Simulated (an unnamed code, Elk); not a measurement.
YSb: Fourier components of the all-electron density

```
Y Sb
1.0
     0.00000    3.09500    3.09500
     3.09500    0.00000    3.09500
     3.09500    3.09500    0.00000
Y Sb
1 1
Cartesian
  3.0950 3.0950 3.0950
  0.0000 0.0000 0.0000
```

Atom numbers follow the list: Y1, Sb2.

The cell is COD entry 1537612, as deposited and not checked against the literature; nothing was relaxed. It differs from other determinations.

No spin–orbit coupling, which matters for the heavy atoms here.

These are results of DFT, PBE, all-electron APW+lo, Dirac cores, scalar-relativistic bands in Elk 11.2.3 with local patches, not measurements.

Settings: a Γ-centred 8×8×8 k mesh, Fermi–Dirac smearing of 0.0544 eV, R·Kmax = 8 on the mean sphere radius, lmax = 10, no spin polarisation; the unnamed code's LAPW agrees with Elk's plain run of this crystal in finding no gap (where the two part, Elk's levels and gaps are left out).

|F| is in electrons for the cell listed above (2 atoms), for atoms at rest (no thermal factor, no anomalous dispersion); h k l refer to that cell's reciprocal vectors, one member of each set of equal d and |F|.

| h k l | count | d (Å) | sin θ/λ (1/Å) | F modulus (e) |
| --- | --- | --- | --- | --- |
| 0 1 0 | 8 | 3.5738 | 0.140 | 11.48 |
| 0 1 1 | 6 | 3.0950 | 0.162 | 75.74 |
| 2 1 1 | 12 | 2.1885 | 0.228 | 68.57 |
| 0 1 2 | 24 | 1.8664 | 0.268 | ? |
| 2 0 0 | 8 | 1.7869 | 0.280 | 63.64 |
| 0 2 2 | 6 | 1.5475 | 0.323 | 60.06 |
| 1 -2 0 | 24 | 1.4201 | 0.352 | 8.30 |
| 1 2 3 | 24 | 1.3841 | 0.361 | ? |
| 2 3 3 | 24 | 1.2635 | 0.396 | ? |
| 3 1 3 | 24 | 1.1913 | 0.420 | 7.40 |
| 0 3 0 | 8 | 1.1913 | 0.420 | 7.45 |
| 2 2 4 | 12 | 1.0942 | 0.457 | 49.87 |

Question: Fill in the row 0 1 2.

Answer: |F| = 9.23 e.

Question: Fill in the row 1 2 3.

Answer: |F| = 56.81 e.

Question: Fill in the row 2 3 3.

Answer: |F| = 54.12 e.

Question: What is F(000)?

Answer: The number of electrons in the cell, 90.

Wall-clock, with 2 atoms in the input: unnamed code, 24 s on one thread of Arm Neoverse V2. Time covers all that its run computed. The hosts were shared, and the unnamed code was a development build.
